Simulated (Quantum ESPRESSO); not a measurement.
# MgO2 (R-3m) in Quantum ESPRESSO: notebook

One crystal, MgO2, is run at these levels: PBEsol, LDA; tasks: band structure, single point, equation of state.

All numbers are computed with Quantum ESPRESSO 7.5; they aren't measurements. Logs are shortened: lines on timing, memory, paths and dates and some standing lists are left out, and cuts for length are marked.

**1. The structure**

It takes space group R-3m (No. 166, trigonal). Conventional cell: a = 3.210 Å, b = 3.210 Å, c = 10.482 Å, α = 90.00°, β = 90.00°, γ = 120.00°. Mg (site symmetry -3m) has 6 O at 2.11 Å as nearest neighbours. Around O (site symmetry 3m) lie 1 O at 1.49 Å.

The cell comes from a database or a generator and needn't be the stable form of this composition.

**2. Band structure, PBEsol**

The input, pw.in:

```
&CONTROL
  calculation = 'scf'
  prefix = 'pwscf'
  outdir = './tmp'
  pseudo_dir = './pseudo'
  tprnfor = .true.
  tstress = .true.
  disk_io = 'low'
/
&SYSTEM
  ibrav = 0
  celldm(1) = 8
  nat = 3
  ntyp = 2
  ecutwfc = 45
  ecutrho = 360
  nbnd = 18
  occupations = 'smearing'
  smearing = 'fd'
  degauss = 0.00367493
/
&ELECTRONS
  conv_thr = 6d-10
  electron_maxstep = 120
  mixing_beta = 0.5
/
ATOMIC_SPECIES
Mg    24.3050 mg_pbesol_v1.4.uspp.F.UPF
O     15.9990 o_pbesol_v1.2.uspp.F.UPF
CELL_PARAMETERS alat
  0.3790698519645   0.2188560810799   0.8253328948486
 -0.3790698519645   0.2188560810799   0.8253328948486
  0.0000000000000  -0.4377121621597   0.8253328948486
ATOMIC_POSITIONS crystal
Mg     0.0000000000    0.0000000000    0.0000000000
O      0.5712140000    0.5712140000    0.5712140000
O      0.4287860000    0.4287860000    0.4287860000
K_POINTS automatic
10 10 10 0 0 0
```

The input, bands.in:

```
&CONTROL
  calculation = 'bands'
  prefix = 'pwscf'
  outdir = './tmp'
  pseudo_dir = './pseudo'
  disk_io = 'low'
  verbosity = 'high'
/
&SYSTEM
  ibrav = 0
  celldm(1) = 8
  nat = 3
  ntyp = 2
  ecutwfc = 45
  ecutrho = 360
  nbnd = 18
  occupations = 'smearing'
  smearing = 'fd'
  degauss = 0.00367493
/
&ELECTRONS
  conv_thr = 1d-08
  electron_maxstep = 120
  mixing_beta = 0.5
  diago_full_acc = .true.
  startingwfc = 'random'
/
ATOMIC_SPECIES
Mg    24.3050 mg_pbesol_v1.4.uspp.F.UPF
O     15.9990 o_pbesol_v1.2.uspp.F.UPF
CELL_PARAMETERS alat
  0.3790698519645   0.2188560810799   0.8253328948486
 -0.3790698519645   0.2188560810799   0.8253328948486
  0.0000000000000  -0.4377121621597   0.8253328948486
ATOMIC_POSITIONS crystal
Mg     0.0000000000    0.0000000000    0.0000000000
O      0.5712140000    0.5712140000    0.5712140000
O      0.4287860000    0.4287860000    0.4287860000
K_POINTS crystal
60
 0.0000000000  0.0000000000  0.0000000000 1
 0.0625000000  0.0000000000  0.0000000000 1
 0.1250000000  0.0000000000  0.0000000000 1
 0.1875000000  0.0000000000  0.0000000000 1
 0.2500000000  0.0000000000  0.0000000000 1
 0.3125000000  0.0000000000  0.0000000000 1
 0.3750000000  0.0000000000  0.0000000000 1
 0.4375000000  0.0000000000  0.0000000000 1
 0.5000000000  0.0000000000  0.0000000000 1
 0.5000000000  0.0427089030 -0.0427089030 1
 0.5000000000  0.0854178059 -0.0854178059 1
 0.5000000000  0.1281267089 -0.1281267089 1
 0.5000000000  0.1708356118 -0.1708356118 1
 0.5000000000  0.2135445148 -0.2135445148 1
 0.7864554852  0.5000000000  0.2135445148 1
 0.7506485495  0.5000000000  0.2493514505 1
 0.7148416139  0.5000000000  0.2851583861 1
 0.6790346782  0.5000000000  0.3209653218 1
 0.6432277426  0.5000000000  0.3567722574 1
 0.6074208069  0.5000000000  0.3925791931 1
 0.5716138713  0.5000000000  0.4283861287 1
 0.5358069356  0.5000000000  0.4641930644 1
 0.5000000000  0.5000000000  0.5000000000 1
 0.4166666667  0.4166666667  0.4166666667 1
 0.3333333333  0.3333333333  0.3333333333 1
 0.2500000000  0.2500000000  0.2500000000 1
 0.1666666667  0.1666666667  0.1666666667 1
 0.0833333333  0.0833333333  0.0833333333 1
 0.0000000000  0.0000000000  0.0000000000 1
 0.0356772257  0.0000000000 -0.0356772257 1
 0.0713544515  0.0000000000 -0.0713544515 1
 0.1070316772  0.0000000000 -0.1070316772 1
 0.1427089030  0.0000000000 -0.1427089030 1
 0.1783861287  0.0000000000 -0.1783861287 1
 0.2140633544  0.0000000000 -0.2140633544 1
 0.2497405802  0.0000000000 -0.2497405802 1
 0.2854178059  0.0000000000 -0.2854178059 1
 0.3210950317  0.0000000000 -0.3210950317 1
 0.3567722574  0.0000000000 -0.3567722574 1
 0.6432277426  0.3567722574  0.0000000000 1
 0.6074208069  0.3925791931  0.0000000000 1
 0.5716138713  0.4283861287  0.0000000000 1
 0.5358069356  0.4641930644  0.0000000000 1
 0.5000000000  0.5000000000  0.0000000000 1
 0.5716138713  0.5716138713  0.1067722574 1
 0.6432277426  0.6432277426  0.2135445148 1
 0.6253242748  0.6253242748  0.2493514505 1
 0.6074208069  0.6074208069  0.2851583861 1
 0.5895173391  0.5895173391  0.3209653218 1
 0.5716138713  0.5716138713  0.3567722574 1
 0.5537104035  0.5537104035  0.3925791931 1
 0.5358069356  0.5358069356  0.4283861287 1
 0.5179034678  0.5179034678  0.4641930644 1
 0.5000000000  0.5000000000  0.5000000000 1
 0.5000000000  0.0000000000  0.0000000000 1
 0.5572910970  0.0713544515  0.0713544515 1
 0.6145821941  0.1427089030  0.1427089030 1
 0.6718732911  0.2140633544  0.2140633544 1
 0.7291643882  0.2854178059  0.2854178059 1
 0.7864554852  0.3567722574  0.3567722574 1
```

Potentials or basis: GBRV 1.5 PBEsol.

Run with:

```console
$ OMP_NUM_THREADS=1 mpirun -n 2 pw.x -nk 2 -in pw.in > pw.out
$ OMP_NUM_THREADS=1 mpirun -n 2 pw.x -nk 2 -in bands.in > bands.out
```

pw.out:

```text
This program is part of the open-source Quantum ESPRESSO suite
     for quantum simulation of materials; please cite
         "P. Giannozzi et al., J. Phys.:Condens. Matter 21 395502 (2009);
         "P. Giannozzi et al., J. Phys.:Condens. Matter 29 465901 (2017);
         "P. Giannozzi et al., J. Chem. Phys. 152 154105 (2020);
     in publications or presentations arising from this work. More details at

     Message from routine setup:
     using ibrav=0 with symmetry is DISCOURAGED, use correct ibrav instead

     K-points division:     npool     =       2
     Subspace diagonalization in iterative solution of the eigenvalue problem:
     a serial algorithm will be used

     G-vector sticks info
     --------------------
     sticks:   dense  smooth     PW     G-vecs:    dense   smooth      PW
     Sum        1195     585    203                24291     8567    1673

     Using Slab Decomposition

     bravais-lattice index     =            0
     lattice parameter (alat)  =       8.0000  a.u.
     unit-cell volume          =     210.3431 (a.u.)^3
     number of atoms/cell      =            3
     number of atomic types    =            2
     number of electrons       =        22.00
     number of Kohn-Sham states=           18
     kinetic-energy cutoff     =      45.0000  Ry
     charge density cutoff     =     360.0000  Ry
     scf convergence threshold =      6.0E-10
     mixing beta               =       0.5000
     number of iterations used =            8  plain     mixing
     Exchange-correlation= SLA  PW   PSX  PSC
                           (   1   4  10   8   0   0   0)

     celldm(1)=   8.000000  celldm(2)=   0.000000  celldm(3)=   0.000000
     celldm(4)=   0.000000  celldm(5)=   0.000000  celldm(6)=   0.000000

     crystal axes: (cart. coord. in units of alat)
               a(1) = (   0.379070   0.218856   0.825333 )
               a(2) = (  -0.379070   0.218856   0.825333 )
               a(3) = (   0.000000  -0.437712   0.825333 )

     reciprocal axes: (cart. coord. in units 2 pi/alat)
               b(1) = (  1.319018  0.761535  0.403877 )
               b(2) = ( -1.319018  0.761535  0.403877 )
               b(3) = (  0.000000 -1.523071  0.403877 )

     PseudoPot. # 1 for Mg read from file:
     mg_pbesol_v1.4.uspp.F.UPF
     Pseudo is Ultrasoft, Zval = 10.0
     Generated by new atomic code, or converted to UPF format
     Using radial grid of  821 points,  7 beta functions with:
                l(1) =   0
                l(2) =   0
                l(3) =   0
                l(4) =   1
                l(5) =   1
                l(6) =   2
                l(7) =   2
     Q(r) pseudized with  8 coefficients,  rinner =    1.200   1.200   1.200
                                                       1.200   1.200

     PseudoPot. # 2 for O  read from file:
     o_pbesol_v1.2.uspp.F.UPF
     Pseudo is Ultrasoft + core correction, Zval =  6.0
     Generated by new atomic code, or converted to UPF format
     Using radial grid of  737 points,  5 beta functions with:
                l(1) =   0
                l(2) =   0
                l(3) =   1
                l(4) =   1
                l(5) =   2
     Q(r) pseudized with  8 coefficients,  rinner =    0.900   0.900   0.900
                                                       0.900   0.900

     atomic species   valence    mass     pseudopotential
     Mg               10.00    24.30500     Mg( 1.00)
     O                 6.00    15.99900     O ( 1.00)

     12 Sym. Ops., with inversion, found

   Cartesian axes

     site n.     atom                  positions (alat units)
         1        Mg     tau(   1) = (   0.0000000   0.0000000   0.0000000  )
         2        O      tau(   2) = (  -0.0000000   0.0000000   1.4143251  )
         3        O      tau(   3) = (   0.0000000   0.0000000   1.0616736  )

     number of k points=   116  Fermi-Dirac smearing, width (Ry)=  0.0037

     Number of k-points >= 100: set verbosity='high' to print them.

     Dense  grid:    24291 G-vectors     FFT dimensions: (  45,  45,  45)

     Smooth grid:     8567 G-vectors     FFT dimensions: (  32,  32,  32)

     Check: negative core charge=   -0.000002

     Initial potential from superposition of free atoms

     starting charge      21.6998, renormalised to      22.0000
     Starting wfcs are   13 randomized atomic wfcs +    5 random wfcs

     Self-consistent Calculation

     iteration #  1     ecut=    45.00 Ry     beta= 0.50
     Davidson diagonalization with overlap
     ethr =  1.00E-02,  avg # of iterations =  5.5

     total energy              =    -189.60943607 Ry
     estimated scf accuracy    <       0.25589983 Ry

     iteration #  2     ecut=    45.00 Ry     beta= 0.50
     Davidson diagonalization with overlap
     ethr =  1.16E-03,  avg # of iterations =  2.1

     total energy              =    -189.64386193 Ry
     estimated scf accuracy    <       0.02734738 Ry

     iteration #  3     ecut=    45.00 Ry     beta= 0.50
     Davidson diagonalization with overlap
     ethr =  1.24E-04,  avg # of iterations =  2.5

     total energy              =    -189.64589260 Ry
     estimated scf accuracy    <       0.00459292 Ry

     iteration #  4     ecut=    45.00 Ry     beta= 0.50
     Davidson diagonalization with overlap
     ethr =  2.09E-05,  avg # of iterations =  2.2

     total energy              =    -189.64615274 Ry
     estimated scf accuracy    <       0.00021729 Ry

     iteration #  5     ecut=    45.00 Ry     beta= 0.50
     Davidson diagonalization with overlap
     ethr =  9.88E-07,  avg # of iterations =  2.9

     total energy              =    -189.64617067 Ry
     estimated scf accuracy    <       0.00000426 Ry

     iteration #  6     ecut=    45.00 Ry     beta= 0.50
     Davidson diagonalization with overlap
     ethr =  1.94E-08,  avg # of iterations =  2.0

     total energy              =    -189.64617130 Ry
     estimated scf accuracy    <       0.00000014 Ry

     iteration #  7     ecut=    45.00 Ry     beta= 0.50
     Davidson diagonalization with overlap
     ethr =  6.32E-10,  avg # of iterations =  2.0

     total energy              =    -189.64617135 Ry
     estimated scf accuracy    <       0.00000001 Ry

     iteration #  8     ecut=    45.00 Ry     beta= 0.50
     Davidson diagonalization with overlap
     ethr =  4.78E-11,  avg # of iterations =  2.0

     total energy              =    -189.64617135 Ry
     estimated scf accuracy    <          8.7E-10 Ry

     iteration #  9     ecut=    45.00 Ry     beta= 0.50
     Davidson diagonalization with overlap
     ethr =  3.95E-12,  avg # of iterations =  2.0

     End of self-consistent calculation

     Number of k-points >= 100: set verbosity='high' to print the bands.

     the Fermi energy is     7.3241 ev

!    total energy              =    -189.64617135 Ry
     estimated scf accuracy    <          2.6E-11 Ry
     smearing contrib. (-TS)   =      -0.00000000 Ry
     internal energy E=F+TS    =    -189.64617135 Ry

     The total energy is F=E-TS. E is the sum of the following terms:
     one-electron contribution =    -111.03059309 Ry
     hartree contribution      =      62.34623794 Ry
     xc contribution           =     -31.05622706 Ry
     ewald contribution        =    -109.90558915 Ry

     convergence has been achieved in   9 iterations

     Forces acting on atoms (cartesian axes, Ry/au):

     atom    1 type  1   force =    -0.00000000   -0.00000000   -0.00000000
     atom    2 type  2   force =    -0.00000000   -0.00000000   -0.00530862
     atom    3 type  2   force =     0.00000000   -0.00000000    0.00530862

     Total force =     0.007508     Total SCF correction =     0.000002

     Computing stress (Cartesian axis) and pressure

          total   stress  (Ry/bohr**3)                   (kbar)     P=      -44.19
  -0.00025969   0.00000000   0.00000000          -38.20        0.00        0.00
   0.00000000  -0.00025969   0.00000000            0.00      -38.20        0.00
   0.00000000   0.00000000  -0.00038189            0.00        0.00      -56.18

=------------------------------------------------------------------------------=
   JOB DONE.
=------------------------------------------------------------------------------=
```

Wall time 24 s (2 MPI ranks of Arm Neoverse V1, shared host); peak memory 0.26 GiB.

Results:

```
Free energy             : -2580.2676 eV
Pressure                : -4.4 GPa
Largest force           : 0.136 eV/Å
Band gap on the k mesh  : 2.24 eV, direct
Band gap along the path : 2.24 eV, direct
```

Forces on the atoms (eV/Å):
```
Mg   0.000  0.000  0.000
O    0.000  0.000 -0.136
O    0.000  0.000  0.136
```

Levels at the corners of the path, in eV from the valence-band top:
| point | band 9 | band 10 | band 11 | band 12 | band 13 | band 14 |
| --- | --- | --- | --- | --- | --- | --- |
| Γ | -3.33 | -0.81 | -0.81 | 4.49 | 4.80 | 11.99 |
| L | -3.67 | -1.27 | -1.13 | 4.14 | 8.51 | 10.12 |
| B1 | -4.69 | -2.08 | -0.69 | 3.79 | 9.73 | 9.98 |
| B | -4.69 | -2.08 | -0.69 | 3.79 | 9.73 | 9.98 |
| Z | -3.86 | 0.00 | 0.00 | 2.24 | 4.88 | 9.31 |
| Γ | -3.33 | -0.81 | -0.81 | 4.49 | 4.80 | 11.99 |
| X | -4.98 | -1.83 | -0.88 | 3.88 | 9.47 | 10.61 |
| Q | -4.98 | -1.83 | -0.88 | 3.88 | 9.47 | 10.61 |
| F | -4.35 | -2.17 | -0.13 | 3.48 | 7.71 | 10.90 |
| P1 | -4.21 | -2.13 | -0.34 | 3.57 | 8.03 | 10.43 |
| Z | -3.86 | 0.00 | 0.00 | 2.24 | 4.88 | 9.31 |
| L | -3.67 | -1.27 | -1.13 | 4.14 | 8.51 | 10.12 |
| P | -4.21 | -2.13 | -0.34 | 3.57 | 8.03 | 10.43 |

**3. Single point, LDA, 9.77 Å³/atom**

The input, pw.in:

```
&CONTROL
  calculation = 'scf'
  prefix = 'pwscf'
  outdir = './tmp'
  pseudo_dir = './pseudo'
  tprnfor = .true.
  tstress = .true.
  disk_io = 'nowf'
/
&SYSTEM
  ibrav = 0
  nat = 3
  ntyp = 2
  ecutwfc = 45
  ecutrho = 360
  nbnd = 18
  occupations = 'smearing'
  smearing = 'fd'
  degauss = 0.00367493
/
&ELECTRONS
  conv_thr = 6d-10
  electron_maxstep = 120
  mixing_beta = 0.5
/
ATOMIC_SPECIES
Mg    24.3050 mg_lda_v1.4.uspp.F.UPF
O     15.9990 o_lda_v1.2.uspp.F.UPF
CELL_PARAMETERS angstrom
   1.5720015991    0.9075955464    3.4226531700
  -1.5720015991    0.9075955464    3.4226531700
   0.0000000000   -1.8151910928    3.4226531700
ATOMIC_POSITIONS crystal
Mg     0.0000000000    0.0000000000    0.0000000000
O      0.5712140000    0.5712140000    0.5712140000
O      0.4287860000    0.4287860000    0.4287860000
K_POINTS automatic
10 10 10 0 0 0
```

Potentials or basis: GBRV 1.5 LDA.

Run with:

```console
$ OMP_NUM_THREADS=1 mpirun -n 2 pw.x -nk 2 -in pw.in > pw.out
```

It took 15 s on 2 MPI ranks of Arm Neoverse V1, shared host; peak memory 0.24 GiB.

Results (log left out):

```
Free energy            : -2581.2435 eV
Pressure               : -1.4 GPa
Largest force          : 0.102 eV/Å
Band gap on the k mesh : 2.62 eV, direct
```

**4. Single point, LDA, 9.97 Å³/atom**

pw.in, as its differences from that of step 3:

```diff
@@ -29,5 +29,5 @@
 CELL_PARAMETERS angstrom
-   1.5720015991    0.9075955464    3.4226531700
-  -1.5720015991    0.9075955464    3.4226531700
-   0.0000000000   -1.8151910928    3.4226531700
+   1.5830723976    0.9139872749    3.4467571555
+  -1.5830723976    0.9139872749    3.4467571555
+   0.0000000000   -1.8279745499    3.4467571555
 ATOMIC_POSITIONS crystal
```

Run with:

```console
$ OMP_NUM_THREADS=1 mpirun -n 2 pw.x -nk 2 -in pw.in > pw.out
```

It took 15 s on 2 MPI ranks of Arm Neoverse V1, shared host; peak memory 0.24 GiB.

Results (log left out):

```yaml
Free_energy: -2581.2333 eV
Pressure: -4.4 GPa
Largest_force: 0.014 eV/Å
Band_gap_on_the_k_mesh: 2.48 eV, direct
```

**5. Single point, LDA, 10.18 Å³/atom**

pw.in, as its differences from that of step 4:

```diff
@@ -29,5 +29,5 @@
 CELL_PARAMETERS angstrom
-   1.5830723976    0.9139872749    3.4467571555
-  -1.5830723976    0.9139872749    3.4467571555
-   0.0000000000   -1.8279745499    3.4467571555
+   1.5939904833    0.9202908347    3.4705286457
+  -1.5939904833    0.9202908347    3.4705286457
+   0.0000000000   -1.8405816693    3.4705286457
 ATOMIC_POSITIONS crystal
```

Run with:

```console
$ OMP_NUM_THREADS=1 mpirun -n 2 pw.x -nk 2 -in pw.in > pw.out
```

Run time: 15 s. Hardware: 2 MPI ranks of Arm Neoverse V1, shared host; peak memory 0.26 GiB.

Results (log left out):

* Free energy: -2581.2120 eV
* Pressure: -7.1 GPa
* Largest force: 0.123 eV/Å
* Band gap on the k mesh: 2.35 eV, direct

**6. Single point, LDA, 10.39 Å³/atom**

pw.in, as its differences from that of step 5:

```diff
@@ -29,5 +29,5 @@
 CELL_PARAMETERS angstrom
-   1.5939904833    0.9202908347    3.4705286457
-  -1.5939904833    0.9202908347    3.4705286457
-   0.0000000000   -1.8405816693    3.4705286457
+   1.6047610160    0.9265092046    3.4939788749
+  -1.6047610160    0.9265092046    3.4939788749
+   0.0000000000   -1.8530184092    3.4939788749
 ATOMIC_POSITIONS crystal
```

Potentials or basis: GBRV 1.5 LDA.

Run with:

```console
$ OMP_NUM_THREADS=1 mpirun -n 2 pw.x -nk 2 -in pw.in > pw.out
```

It took 16 s on 2 MPI ranks of Arm Neoverse V1, shared host; peak memory 0.26 GiB.

Results (log left out):

```
Free energy            : -2581.1807 eV
Pressure               : -9.4 GPa
Largest force          : 0.224 eV/Å
Band gap on the k mesh : 2.23 eV, direct
```

**7. Single point, LDA, 10.60 Å³/atom**

pw.in, as its differences from that of step 6:

```diff
@@ -29,5 +29,5 @@
 CELL_PARAMETERS angstrom
-   1.6047610160    0.9265092046    3.4939788749
-  -1.6047610160    0.9265092046    3.4939788749
-   0.0000000000   -1.8530184092    3.4939788749
+   1.6153888821    0.9326452060    3.5171184822
+  -1.6153888821    0.9326452060    3.5171184822
+   0.0000000000   -1.8652904119    3.5171184822
 ATOMIC_POSITIONS crystal
```

Run with:

```console
$ OMP_NUM_THREADS=1 mpirun -n 2 pw.x -nk 2 -in pw.in > pw.out
```

Run time: 26 s. Hardware: 2 MPI ranks of Arm Neoverse V1, shared host; peak memory 0.26 GiB.

The run converged. Its results:

* Free energy: -2581.1407 eV
* Pressure: -11.6 GPa
* Largest force: 0.319 eV/Å
* Band gap on the k mesh: 2.11 eV, direct

**8. Single point, LDA, 10.81 Å³/atom**

pw.in, as its differences from that of step 7:

```diff
@@ -29,5 +29,5 @@
 CELL_PARAMETERS angstrom
-   1.6153888821    0.9326452060    3.5171184822
-  -1.6153888821    0.9326452060    3.5171184822
-   0.0000000000   -1.8652904119    3.5171184822
+   1.6258787142    0.9387015134    3.5399575539
+  -1.6258787142    0.9387015134    3.5399575539
+   0.0000000000   -1.8774030267    3.5399575539
 ATOMIC_POSITIONS crystal
```

Run with:

```console
$ OMP_NUM_THREADS=1 mpirun -n 2 pw.x -nk 2 -in pw.in > pw.out
```

Wall time 27 s (2 MPI ranks of Arm Neoverse V1, shared host); peak memory 0.26 GiB.

The run converged. Its results:

| Item | Value |
| --- | --- |
| Free energy | -2581.0928 eV |
| Pressure | -13.5 GPa |
| Largest force | 0.407 eV/Å |
| Band gap on the k mesh | 1.99 eV, direct |

**9. Single point, LDA, 11.01 Å³/atom**

pw.in, as its differences from that of step 8:

```diff
@@ -29,5 +29,5 @@
 CELL_PARAMETERS angstrom
-   1.6258787142    0.9387015134    3.5399575539
-  -1.6258787142    0.9387015134    3.5399575539
-   0.0000000000   -1.8774030267    3.5399575539
+   1.6362349088    0.9446806651    3.5625056621
+  -1.6362349088    0.9446806651    3.5625056621
+   0.0000000000   -1.8893613302    3.5625056621
 ATOMIC_POSITIONS crystal
```

Potentials or basis: GBRV 1.5 LDA.

Run with:

```console
$ OMP_NUM_THREADS=1 mpirun -n 2 pw.x -nk 2 -in pw.in > pw.out
```

Wall time 27 s (2 MPI ranks of Arm Neoverse V1, shared host); peak memory 0.26 GiB.

Results (log left out):

* Free energy: -2581.0378 eV
* Pressure: -15.2 GPa
* Largest force: 0.489 eV/Å
* Band gap on the k mesh: 1.89 eV, direct

**10. Equation of state, LDA**

No new run: the results of the series are fitted here.

What came out:

```yaml
Equilibrium_volume: "9.69 Å³/atom (rough: see the caveat)"
Bulk_modulus_at_fixed_shape_and_positions: 153 GPa (rough)
```

Energy against volume, from the lowest point:
```
volume (Å³/atom)  energy (meV/atom)
           9.766               0.00
           9.974               3.43
          10.182              10.53
          10.390              20.94
          10.598              34.27
          10.805              50.25
          11.013              68.59
```

Caveat: the minimum lies near or beyond the end of the volumes run; the cell was scaled at fixed shape and fractional positions, which overstates the stiffness of a crystal with free parameters, most of all of layers and chains.
